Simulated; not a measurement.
## Hf on a Sn site in SnO

Level of theory: DFT PBE, scalar-relativistic, plane waves, PAW. (420 eV cutoff, 3×3×3 k-mesh, Gaussian smearing of 0.02 eV, collinear spin in charge +1, -1 alone)

Host crystal, relaxed:

```xyz
4
Lattice="3.8683 0.0000 0.0000 0.0000 3.8683 0.0000 0.0000 0.0000 5.0662" Properties=species:S:1:pos:R:3 pbc="T T T"
Sn    0.0000    1.9341    1.1590
Sn    1.9341    0.0000    3.9072
O     1.9341    1.9341    0.0000
O     0.0000    0.0000    0.0000
```

Supercell of 32 atoms, rows in host cell vectors: -2 0 1; 2 0 1; 0 2 -1. Atoms relax at the host's cell from a start displaced at random by 0.05 Å near the defect, so other minima may exist. The cell is small, so energies carry finite-size errors of tenths of an eV. The host's Kohn–Sham gap is 0.49 eV. Atoms are taken from and returned to the elements' standard states. Charged cells are corrected for image charges with the computed static dielectric tensor (mean 18.7) and aligned with the host's potential at far atoms (alignment terms reach 0.25 eV; the program doubts the alignment in some charges, where it is up to 0.25 eV). No band-filling term is added, and the Fermi level counts from the host's valence band top.

Spin-orbit coupling is left out, which matters for the bands and energies of heavy elements. Starting moments were lost in some runs.

Defect: Hf on a Sn site at (0.000, 0.500, 0.229) of the host cell.

Task: What is the formation energy of the neutral defect?

Result: -1.78 eV.

Task: Does the neutral defect carry a moment, and how do its surroundings relax?

Result: The neutral run had no spin polarisation, so a moment wasn't tested. The nearest neighbours before are 4 O at 2.25 Å; after relaxation the atoms near the site are 4 O at 2.05 Å; the largest move is 0.38 Å.

Task: Charges +1, 0, -1 were computed. Which is stable where in the gap?

Result: Among the charges computed the stable one is +1 at the valence band top and stays so across the gap. In charge 0, -1 the extra carrier would gain by moving to a band edge of the host, so it isn't bound in the gap. In charge 0, -1 the cell has partly filled bands: a level of the defect may be part filled, the carrier may sit in the host's bands, or levels may cross between the k points, so transitions that involve it are doubtful. Levels between neighbouring charges: (+1/0) 0.58 eV, (0/-1) 1.09 eV.

Timing: 7 of the runs behind this (inputs of 2 to 32 atoms) took 6.6 s to 12 min of wall time each (median 39 s), on 1 to 4 threads of Intel Xeon Platinum 8259CL (Skylake/Cascade Lake) or Intel Xeon at 2.5 GHz (Skylake/Cascade Lake), where recorded. For example: PBE single point, 25 s on 4 threads; PBE relaxation (3 runs), 6 to 12 min each on 4 threads. Launch command of the longest: `dft run input.yaml --threads 4 --pin off --max-ram 10240MiB --backend cpu --events-out ev --progress --plain --runs-dir out`. This isn't a like-for-like benchmark. Some machines were shared, and the program was a development build.
